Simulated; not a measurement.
# TiMo: the effect of functional

Crystal: TiMo.

```
Mo Ti
1.0
     1.62483   -2.40672    0.00000
     1.62483    2.40672    0.00000
     0.00000    0.00000    4.33409
Mo Ti
1 1
Direct
  0.00000 0.00000 0.00000
  0.50000 0.50000 0.50000
```

The cell comes from a database or a generator and needn't be the stable form of this composition.

The cell isn't the ideal one: volume scaled by 1.06.

Alike in all runs:

```yaml
Program: an electronic-structure code
Task: single point
Potentials_or_basis: all-electron LAPW, scalar-relativistic
Basis_error_allowed: 0.001 eV/atom
k_mesh: 10 × 10 × 6
Occupations: fermi-dirac, width 0.05 eV
Spin: no spin polarisation
```

```csv
functional,cutoff,pressure (GPa)
LDA,251 eV (chosen from the basis error),-19.3
PBEsol,252 eV (chosen from the basis error),-15.0
r2SCAN,252 eV (chosen from the basis error),?
```

**Question.** What does the run with functional r2SCAN give?

**Answer.** Pressure -11.1 GPa.

Time and hardware: 3 timed runs behind this (inputs of 2 atoms) took 19 to 23 s of wall time each, on one thread of Intel Xeon Platinum 8488C (Sapphire Rapids). The hosts were shared, and the program was a development build.
